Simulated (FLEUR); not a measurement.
# TiSi (Cmmm) in FLEUR: notebook

Runs on TiSi. Level: PBEsol. Tasks: single point.

All numbers are computed with FLEUR MaX-R8.1 (later development tree); they aren't measurements. Logs are shortened: lines on timing, memory, paths and dates and some standing lists are left out, and cuts for length are marked.

## 1. The structure

Symmetry: Cmmm, No. 65, orthorhombic system. The conventional cell has a = 3.632 Å, b = 4.235 Å, c = 3.804 Å, α = 90.00°, β = 90.00°, γ = 90.00°. Ti (site symmetry mmm) has 8 Si at 2.63 to 2.85 Å and 4 Ti at 2.79 Å as nearest neighbours. Around Si (site symmetry mmm) lie 8 Ti at 2.63 to 2.85 Å and 4 Si at 2.79 Å.

The cell comes from a database or a generator and needn't be the stable form of this composition.

## 2. Single point, PBEsol

inp.xml

```xml
<?xml version="1.0" encoding="UTF-8" standalone="no"?>
<fleurInput fleurInputVersion="0.39">
   <comment>
      TiSi                                                                                                
   </comment>
   <calculationSetup>
      <cutoffs Kmax="4.95" Gmax="15.3" GmaxXC="15.3" numbands="0"/>
      <scfLoop itmax="60" minDistance="0.00001" maxIterBroyd="15" imix="Anderson" alpha="0.05" precondParam="0.0" spinf="2.0" sdNocoIR="T"/>
      <coreElectrons ctail="T" frcor="F" kcrel="0" coretail_lmax="0"/>
      <xcFunctional name="PBEs" relativisticCorrections="F"/>
      <magnetism jspins="1"/>
      <soc l_soc="F" theta="0.0" phi="0.0" spav="F"/>
      <expertModes spex="0" secvar="F"/>
      <geometryOptimization l_f="F" forcealpha="1.0" forcemix="BFGS" epsdisp="0.00001" epsforce="0.00001"/>
      <ldaU l_linMix="F" mixParam="0.05" spinf="1.0"/>
   </calculationSetup>
   <cell>
      <bzIntegration valenceElectrons="24.0" mode="hist" fermiSmearingEnergy="0.00183747">
         <kPointListSelection listName="default-1"/>
         <!-- k-points included here -->
         <xi:include xmlns:xi="http://www.w3.org/2001/XInclude" href="kpts.xml"> </xi:include>
      </bzIntegration>
      <!-- symmetry operations included here -->
      <xi:include xmlns:xi="http://www.w3.org/2001/XInclude" href="sym.xml"> </xi:include>
      <bulkLattice scale="1.0">
         <bravaisMatrix>
            <row-1>    3.4320790135237789    -4.0017293948799502     0.0000000000000000</row-1>
            <row-2>    3.4320790135237789     4.0017293948799502     0.0000000000000000</row-2>
            <row-3>    0.0000000000000000     0.0000000000000000     7.1883934560541762</row-3>
         </bravaisMatrix>
      </bulkLattice>
   </cell>
   <atomSpecies>
      <species name="Titanium (Ti)" element="Ti" atomicNumber="22">
         <mtSphere radius="2.25" gridPoints="811" logIncrement="0.015"/>
         <atomicCutoffs lmax="10" lnonsphr="10"/>
         <electronConfig flipSpins="F">
            <coreConfig>(1s1/2) (2s1/2) (2p1/2) (2p3/2)</coreConfig>
            <valenceConfig>(3s1/2) (3p1/2) (3p3/2) (4s1/2) (3d3/2) (3d5/2)</valenceConfig>
            <stateOccupation state="(3d3/2)" spinUp="0.400000" spinDown="0.400000"/>
            <stateOccupation state="(3d5/2)" spinUp="0.600000" spinDown="0.600000"/>
         </electronConfig>
         <energyParameters s="4" p="4" d="3" f="4"/>
         <lo type="SCLO" l="0" n="3" eDeriv="0"/>
         <lo type="SCLO" l="1" n="3" eDeriv="0"/>
         <lo type="SCLO" l="1" n="3" eDeriv="1"/>
         <lo type="SCLO" l="2" n="3" eDeriv="2"/>
         <lo type="SCLO" l="3" n="4" eDeriv="2"/>
      </species>
      <species name="Silicon (Si)" element="Si" atomicNumber="14">
         <mtSphere radius="1.98" gridPoints="715" logIncrement="0.016"/>
         <atomicCutoffs lmax="9" lnonsphr="9"/>
         <electronConfig flipSpins="F">
            <coreConfig>(1s1/2)</coreConfig>
            <valenceConfig>(2s1/2) (2p1/2) (2p3/2) (3s1/2) (3p1/2) (3p3/2)</valenceConfig>
            <stateOccupation state="(3p1/2)" spinUp="0.333333" spinDown="0.333333"/>
            <stateOccupation state="(3p3/2)" spinUp="0.666667" spinDown="0.666667"/>
         </electronConfig>
         <energyParameters s="3" p="3" d="3" f="4"/>
         <lo type="SCLO" l="0" n="2" eDeriv="0"/>
         <lo type="SCLO" l="1" n="2" eDeriv="0"/>
         <lo type="SCLO" l="2" n="3" eDeriv="2"/>
         <lo type="SCLO" l="3" n="4" eDeriv="2"/>
      </species>
   </atomSpecies>
   <atomGroups>
      <atomGroup species="Titanium (Ti)">
         <relPos label="                   1">1.000/2.000 1.000/2.000 .0000000000</relPos>
         <force calculate="T" relaxXYZ="TTT"/>
      </atomGroup>
      <atomGroup species="Silicon (Si)">
         <relPos label="                   2">.0000000000 .0000000000 1.000/2.000</relPos>
         <force calculate="T" relaxXYZ="TTT"/>
      </atomGroup>
   </atomGroups>
   <output dos="F" band="F" slice="F">
      <checks vchk="F" cdinf="F"/>
      <bandDOS minEnergy="-.5*Htr" maxEnergy="0.5*Htr" sigma="0.015" storeEVData="T"/>
      <vacuumDOS vacdos="F" integ="F" star="F" nstars="0" locx1="0.0" locy1="0.0" locx2="0.0" locy2="0.0" nstm="0" tworkf="0.0"/>
      <unfoldingBand unfoldBand="F" supercellX="1" supercellY="1" supercellZ="1"/>
      <plotting iplot="0" polar="F">
         <plot TwoD="T" vec1="  1.0  0.0  0.0" vec2="  0.0  1.0  0.0" vec3="  0.0  0.0  1.0" zero="  0.0  0.0  0.0" file="plot"/>
      </plotting>
      <chargeDensitySlicing numkpt="0" minEigenval="0.0" maxEigenval="0.0" nnne="0" pallst="F"/>
      <specialOutput eonly="F"/>
      <moessbauerParams electricFieldGradient="T" isomerShift="T" coreHyperfine="T" valenceHyperfine="T"/>
      <magneticCircularDichroism mcd="F" energyLo="-10.0" energyUp="0.0"/>
   </output>
  <!-- We include the file relax.xml here to enable relaxations (see documentation) -->
  <xi:include xmlns:xi="http://www.w3.org/2001/XInclude" href="relax.xml"> <xi:fallback/> </xi:include>
</fleurInput>
```

crystal.txt

```
TiSi
&input cartesian=F /
1.8161780000  -2.1176240000  0.0000000000
1.8161780000  2.1176240000  0.0000000000
0.0000000000  0.0000000000  3.8039340000
1.8897261246
1.0 1.0 1.0

2
22 0.5000000000  0.5000000000  0.0000000000
14 0.0000000000  0.0000000000  0.5000000000

&kpt div1=10 div2=10 div3=7 gamma=T /
```

Potentials or basis: all-electron, FLAPW.

The run is started by

```
> inpgen -f crystal.txt -profile fastHighL
> # inp.xml edited to the form shown
> fleur_MPI
```

The log of the run:

```text
Welcome to FLEUR        (www.flapw.de)
      MaX-Release 8.1          (www.max-centre.eu)

 ========== k-point set info ==========
 Selected k-point list: default-1
 k-point list type: mesh
 10 x 10 x 7
 Number of k points: 124

 ------------Calculation Setup---------------------------
 Number of MPI-tasks      :            1
 Number of PE/node        :            1
 Number of OMP-threads    :            1
 Most efficient MPI parallelization for:
           1           2           4          31          62         124
 Additional eigenvalue parallelization possible
 Number of basis functions:          492
 Approximate size of matrices (H+S) per k-point:         0.004 GB
 --------------------------------------------------------
 Iteration:     1   Distance:       7.58816229 me/bohr^3
 Iteration:     2   Distance:       7.05221299 me/bohr^3
 Iteration:     3   Distance:       3.12779070 me/bohr^3
 Iteration:     4   Distance:       1.64316947 me/bohr^3
 Iteration:     5   Distance:       1.24031386 me/bohr^3
 Iteration:     6   Distance:       0.30561695 me/bohr^3
 Iteration:     7   Distance:       0.33571086 me/bohr^3
 Iteration:     8   Distance:       0.02148074 me/bohr^3
 Iteration:     9   Distance:       0.04061207 me/bohr^3
 Iteration:    10   Distance:       0.00420664 me/bohr^3
 Iteration:    11   Distance:       0.00253676 me/bohr^3
 Iteration:    12   Distance:       0.00028290 me/bohr^3
 Iteration:    13   Distance:       0.00007581 me/bohr^3
 Iteration:    14   Distance:       0.00006179 me/bohr^3
 Iteration:    15   Distance:       0.00000342 me/bohr^3

 ********************************************************************
 Run finished successfully
 Stop message:
   all done
 ********************************************************************
```

out.xml (last iteration):

```text
<iteration numberForCurrentRun="   15" overallNumber="   15">
         <energyParameters units="Htr">
            <atomicEP atomType="1" spin="1" branch="4s" branchLowest="-1.61" branchHighest="2.77" value="0.2419414092"/>
            <atomicEP atomType="1" spin="1" branch="4p" branchLowest="-0.70" branchHighest="3.29" value="0.3501964067"/>
            <atomicEP atomType="1" spin="1" branch="3d" branchLowest="-9.99" branchHighest="0.73" value="0.3893656560"/>
            <atomicEP atomType="1" spin="1" branch="4f" branchLowest="-9.99" branchHighest="3.50" value="0.6310677316"/>
            <loAtomicEP atomType="1" spin="1" branch="3s" branchLowest="-19.07" branchHighest="-1.61" value="-1.6605364237"/>
            <loAtomicEP atomType="1" spin="1" branch="3p" branchLowest="-15.68" branchHighest="-0.70" value="-0.7945850437"/>
            <loAtomicEP atomType="1" spin="1" branch="3p" branchLowest="-15.68" branchHighest="-0.70" value="-0.7945850437"/>
            <loAtomicEP atomType="1" spin="1" branch="3d" branchLowest="-9.99" branchHighest="0.73" value="0.3890912464"/>
            <loAtomicEP atomType="1" spin="1" branch="4f" branchLowest="-9.99" branchHighest="3.50" value="0.6310697089"/>
            <atomicEP atomType="2" spin="1" branch="3s" branchLowest="-4.50" branchHighest="1.67" value="0.0165056259"/>
            <atomicEP atomType="2" spin="1" branch="3p" branchLowest="-2.89" branchHighest="2.15" value="0.1878682666"/>
            <atomicEP atomType="2" spin="1" branch="3d" branchLowest="-9.99" branchHighest="2.45" value="0.3735716746"/>
            <atomicEP atomType="2" spin="1" branch="4f" branchLowest="-9.99" branchHighest="4.97" value="0.5392273581"/>
            <loAtomicEP atomType="2" spin="1" branch="2s" branchLowest="-64.88" branchHighest="-4.50" value="-4.5034979601"/>
            <loAtomicEP atomType="2" spin="1" branch="2p" branchLowest="-9.99" branchHighest="-2.89" value="-2.8969807351"/>
            <loAtomicEP atomType="2" spin="1" branch="3d" branchLowest="-9.99" branchHighest="2.45" value="0.3735712332"/>
            <loAtomicEP atomType="2" spin="1" branch="4f" branchLowest="-9.99" branchHighest="4.97" value="0.5392296068"/>
         </energyParameters>
         <eigenvalues>
            <eigenvaluesAt spin="1" ikpt="1" k_x="0.00000000" k_y="0.00000000" k_z="0.00000000">
                      -4.5034941653       -2.8983177758       -2.8969858122       -2.8952127062       -1.6629676486
                      -0.8000493224       -0.7849001784       -0.7807978618       -0.0184498934        0.3227648009
                       0.3507990489        0.3701545773        0.4726532919        0.4970716246        0.5178627556
                       0.6019486198        0.6308798047        0.6453062687        0.7231468033
            </eigenvaluesAt>
            <eigenvaluesAt spin="1" ikpt="2" k_x="0.00000000" k_y="0.00000000" k_z="0.14285714">
                      -4.5034941866       -2.8983178420       -2.8969860473       -2.8952133784       -1.6629546197
                      -0.8003526027       -0.7848876374       -0.7807870035       -0.0113850178        0.2778149107
                       0.3720839880        0.3837242308        0.4627764805        0.4915757729        0.5183874981
                       0.6219697557        0.6431382534        0.6683532975        0.7113747838
            </eigenvaluesAt>
            <eigenvaluesAt spin="1" ikpt="3" k_x="0.00000000" k_y="0.00000000" k_z="0.28571429">
                      -4.5034941897       -2.8983178698       -2.8969859748       -2.8952136842       -1.6629253377
                      -0.8010313937       -0.7848592901       -0.7807625767        0.0074482221        0.2207879393
                       0.3766354737        0.4136125097        0.4459807710        0.4811777382        0.5195650095
                       0.6671366986        0.6722434333        0.6876679303        0.7171313061
            </eigenvaluesAt>
            <eigenvaluesAt spin="1" ikpt="4" k_x="0.00000000" k_y="0.00000000" k_z="0.42857143">
                      -4.5034941572       -2.8983175281       -2.8969857983       -2.8952136280       -1.6629017929
                      -0.8015734908       -0.7848365606       -0.7807428863        0.0278737775        0.1795801172
                       0.3805296480        0.4303425559        0.4354457634        0.4741402660        0.5205886052
                       0.6705347090        0.7010589127        0.7124727125        0.7409927838
            </eigenvaluesAt>
         </eigenvalues>
         <bandgap value="0.0160795701" units="eV"/>
         <sumValenceSingleParticleEnergies value="-32.3406516506" units="Htr"/>
         <FermiEnergy value="0.4100906954" units="Htr"/>
         <valenceDensity>
            <mtCharges spin="1">
               <mtCharge atomType="1" total="10.1582852" s="2.1603466" p="6.0677525" d="1.9154561" f="0.0133044"/>
               <mtCharge atomType="2" total="9.6833491" s="2.7509288" p="6.8478310" d="0.0797870" f="0.0043370"/>
            </mtCharges>
            <spinDependentCharge spin="1" total="24.0000000" interstitial="4.1583656" mtSpheres="19.8416344"/>
            <totalCharge value="24.0000000000"/>
         </valenceDensity>
         <coreStates atomType="     1" atomicNumber=" 22" spin="1" kinEnergy="    792.0548799385" eigValSum="   -488.3078820086" lostElectrons=" 0.000000">
            <state n="1" l="0" j="0.5" energy="-178.0457383976" weight="1.0000000000"/>
            <state n="2" l="0" j="0.5" energy="-19.0712727357" weight="1.0000000000"/>
            <state n="2" l="1" j="0.5" energy="-15.8201418039" weight="1.0000000000"/>
            <state n="2" l="1" j="1.5" energy="-15.6083940336" weight="2.0000000000"/>
         </coreStates>
         <coreStates atomType="     2" atomicNumber=" 14" spin="1" kinEnergy="    185.1607854806" eigValSum="   -129.7647787639" lostElectrons=" 0.000000">
            <state n="1" l="0" j="0.5" energy="-64.8823893820" weight="1.0000000000"/>
         </coreStates>
         <allElectronCharges>
            <spinDependentCharge spin="1" total="36.0000000" interstitial="4.1583656" mtSpheres="31.8416344"/>
            <totalCharge value="35.9999999993"/>
         </allElectronCharges>
         <moessbauerParams unitsHFF="kG" unitsIS="e/bohr^3" unitsEFG="Htr/bohr^2">
            <coreIsomerShift atomType="1" isTotal="8401.84062">
               <shell n="1" l="0" isomerShift="7719.46616"/>
               <shell n="2" l="0" isomerShift="679.84823"/>
               <shell n="2" l="1" isomerShift="2.52622"/>
            </coreIsomerShift>
            <coreIsomerShift atomType="2" isTotal="1769.28749">
               <shell n="1" l="0" isomerShift="1769.28749"/>
            </coreIsomerShift>
            <isomerShift atomType="1" nucleusRadius="0.0000858" averageDensity="8498.78947"/>
            <isomerShift atomType="2" nucleusRadius="0.0000718" averageDensity="1902.23283"/>
            <electricFieldGradient atomType="1" VXX="-0.04540" VYY="-0.16251" VZZ="0.20791" asymParam="0.56324">
            </electricFieldGradient>
            <electricFieldGradient atomType="2" VXX="0.00764" VYY="0.47715" VZZ="-0.48480" asymParam="0.96846">
            </electricFieldGradient>
         </moessbauerParams>
         <totalEnergy                                    value="    -1142.4271730712" units="Htr">
            <sumOfEigenvalues                            value="     -650.4133124232">
               <coreElectrons value="-618.0726607725"/>
               <valenceElectrons value="-32.3406516506"/>
            </sumOfEigenvalues>
            <densityCoulombPotentialIntegral value="-1720.9812558507"/>
            <densityEffectivePotentialIntegral value="-1801.5308464065"/>
            <chargeDenXCDenIntegral value="-61.6336630971"/>
            <FockExchangeEnergyValence value="0.0000000000"/>
            <FockExchangeEnergyCore value="0.0000000000"/>
            <atomTypeDependentContributions atomType="1">
               <electronNucleiInteractionDifferentMTs value="1009.3943518967"/>
               <MadelungTerm value="-12.1450547185"/>
            </atomTypeDependentContributions>
            <atomTypeDependentContributions atomType="2">
               <electronNucleiInteractionDifferentMTs value="340.2681989657"/>
               <MadelungTerm value="-9.6128104512"/>
            </atomTypeDependentContributions>
            <tkbTimesEntropy value="0.0003226204"/>
            <freeEnergy value="-1142.4274956916"/>
            <extrapolationTo0K value="-1142.4273343814"/>
         </totalEnergy>
         <densityConvergence units="me/bohr^3">
            <chargeDensity spin="1" distance="0.0000034196"/>
         </densityConvergence>
      </iteration>
```

It took 2.3 min on 1 thread of Arm Neoverse V2, shared host; peak memory 0.08 GiB.

What came out:

```yaml
Free_energy: -31087.0358 eV
Band_gap_on_the_k_mesh: none (metal or under the smearing width)
Valence_electrons_inside_the_program's_atomic_spheres: Ti 10.16; Si 9.68 (radii Ti 2.25, Si 1.98 bohr)
```

Levels at points of the mesh, in eV from the Fermi level:
```
           k point  band 8  band 9  band 10  band 11  band 12  band 13  band 14  band 15  band 16  band 17
(0.00, 0.00, 0.00)  -32.41  -11.66    -2.38    -1.61    -1.09     1.70     2.37     2.93     5.22     6.01
(0.00, 0.50, 0.00)  -32.42   -7.57    -6.28    -2.81    -0.80     1.68     2.37     4.30     4.82     5.28
(0.50, 0.50, 0.00)  -32.80   -5.76    -3.69    -1.46    -1.24    -0.82    -0.27     2.90     3.20     4.23
```

Core levels (eV from the Fermi level):
| atom | levels |
| --- | --- |
| 1 Ti | 1s1/2 -4856.0, 2s1/2 -530.1, 2p1/2 -441.6, 2p3/2 -435.9 |
| 2 Si | 1s1/2 -1776.7 |

## 3. Single point, PBEsol

This run uses another cell than the first one, of 13.90 Å³/atom, 0.950 times its volume.

inp.xml, as its differences from that of step 2:

```diff
@@ -26,5 +26,5 @@
          <bravaisMatrix>
-            <row-1>    3.4320790135237789    -4.0017293948799502     0.0000000000000000</row-1>
-            <row-2>    3.4320790135237789     4.0017293948799502     0.0000000000000000</row-2>
-            <row-3>    0.0000000000000000     0.0000000000000000     7.1883934560541762</row-3>
+            <row-1>    3.3738969428200125    -3.9338903673106187     0.0000000000000000</row-1>
+            <row-2>    3.3738969428200125     3.9338903673106187     0.0000000000000000</row-2>
+            <row-3>    0.0000000000000000     0.0000000000000000     7.0665327370540512</row-3>
          </bravaisMatrix>
@@ -34,3 +34,3 @@
       <species name="Titanium (Ti)" element="Ti" atomicNumber="22">
-         <mtSphere radius="2.25" gridPoints="811" logIncrement="0.015"/>
+         <mtSphere radius="2.25" gridPoints="793" logIncrement="0.015"/>
          <atomicCutoffs lmax="10" lnonsphr="10"/>
@@ -50,4 +50,4 @@
       <species name="Silicon (Si)" element="Si" atomicNumber="14">
-         <mtSphere radius="1.98" gridPoints="715" logIncrement="0.016"/>
-         <atomicCutoffs lmax="9" lnonsphr="9"/>
+         <mtSphere radius="1.98" gridPoints="701" logIncrement="0.016"/>
+         <atomicCutoffs lmax="8" lnonsphr="8"/>
          <electronConfig flipSpins="F">
```

crystal.txt

```
TiSi
&input cartesian=F /
1.7853893741  -2.0817251326  0.0000000000
1.7853893741  2.0817251326  0.0000000000
0.0000000000  0.0000000000  3.7394480846
1.8897261246
1.0 1.0 1.0

2
22 0.5000000000  0.5000000000  0.0000000000
14 0.0000000000  0.0000000000  0.5000000000

&kpt div1=10 div2=10 div3=7 gamma=T /
```

Potentials or basis: all-electron, FLAPW.

The run is started by

```
> inpgen -f crystal.txt -profile fastHighL
> # inp.xml edited to the form shown
> fleur_MPI
```

Run time: 2.1 min. Hardware: 1 thread of Arm Neoverse V2, shared host; peak memory 0.08 GiB.

It converged, with:

```yaml
Free_energy: -31087.0429 eV
Band_gap_on_the_k_mesh: none (metal or under the smearing width)
Valence_electrons_inside_the_program's_atomic_spheres: Ti 10.23; Si 9.72 (radii Ti 2.25, Si 1.98 bohr)
```

Levels at points of the mesh, in eV from the Fermi level:
```tsv
k point	band 9	band 10	band 11	band 12	band 13	band 14	band 15	band 16
(0.00, 0.00, 0.00)	-11.96	-2.51	-1.59	-1.18	1.80	2.52	3.13	5.54
(0.00, 0.50, 0.00)	-7.63	-6.52	-2.96	-0.86	1.79	2.53	4.60	4.97
(0.50, 0.50, 0.00)	-5.88	-3.81	-1.47	-1.37	-0.92	-0.33	3.27	3.39
```

Core levels (eV from the Fermi level):
| atom | levels |
| --- | --- |
| 1 Ti | 1s1/2 -4855.8, 2s1/2 -529.9, 2p1/2 -441.5, 2p3/2 -435.7 |
| 2 Si | 1s1/2 -1776.6 |

[end of part 1 of 2]
